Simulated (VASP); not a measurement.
Runs of VASP 6.6.1 on Bi2O3. All rows change the cell; the cell of one of them follows. It takes space group P-3m1 (No. 164, trigonal). Conventional cell: a = 4.046 Å, b = 4.046 Å, c = 6.224 Å, α = 90.00°, β = 90.00°, γ = 120.00°. Bi (site symmetry 3m) is surrounded by 4 O at 2.41 to 2.46 Å. O (site symmetry 3m) has 4 Bi at 2.41 to 2.46 Å as nearest neighbours. O (site symmetry -3m) has 6 Bi at 2.78 Å as nearest neighbours. Measurements of this composition are mostly on another form, of space group No. 14.

```tsv
cell	further INCAR settings	gap on the mesh (eV)	pressure (GPa)	largest force (eV/Å)
strain +0.050 along x and y, +0.050 along z, atoms carried along	ALGO = Fast; EDIFF = 1e-07; NBANDS = 32	(d)	-15.3	0.89
strain +0.000 along x and y, +0.050 along z, atoms carried along	ALGO = Fast; EDIFF = 1e-06; NBANDS = 32	1.16	-6.1	(c)
strain -0.050 along x and y, +0.050 along z, atoms carried along	ALGO = Fast; EDIFF = 1e-06; NBANDS = 32	(b)	10.2	0.51
strain -0.050 along x and y, -0.025 along z, atoms carried along	ALGO = Fast; EDIFF = 1e-06; NBANDS = 32	1.05	24.0	(a)
```

Alike in all rows: task single point; level PBEsol; potentials or basis VASP PAW PBE potentials, release 64 (Bi_d, O); no spin polarisation; k mesh 9 × 9 × 6; cutoff (eV) 520; smearing gaussian 0.05 eV.

Question: Estimate the missing entries.

Answer: (a) 1.22; (b) 0.90; (c) 0.33; (d) 1.06.

Caveats: spin-orbit coupling is left out, which as a rule narrows the gap of such compounds by several tenths of an eV; an odd mesh through Γ misses points on the zone boundary, where band edges often lie; so large a pressure means that the cell lies far from this level's equilibrium, or that cutoff or potentials fall short (some runs); the potentials were made for another functional, which shifts forces and pressure (some runs); the PAW data sets were made with another functional, which shifts forces and pressure a little (some runs).

A k mesh can miss the band edges, and the runs leave out spin-orbit coupling on Bi.

Run times: 4 timed runs behind this (PBEsol single point; inputs of 5 atoms) needed 69 s to 2.2 min of wall time each, on one MPI rank of Intel Xeon 6975P-C (Granite Rapids). Launch command: `mpirun -np 1 vasp_std > vasp.out`. The hosts were shared with other jobs.
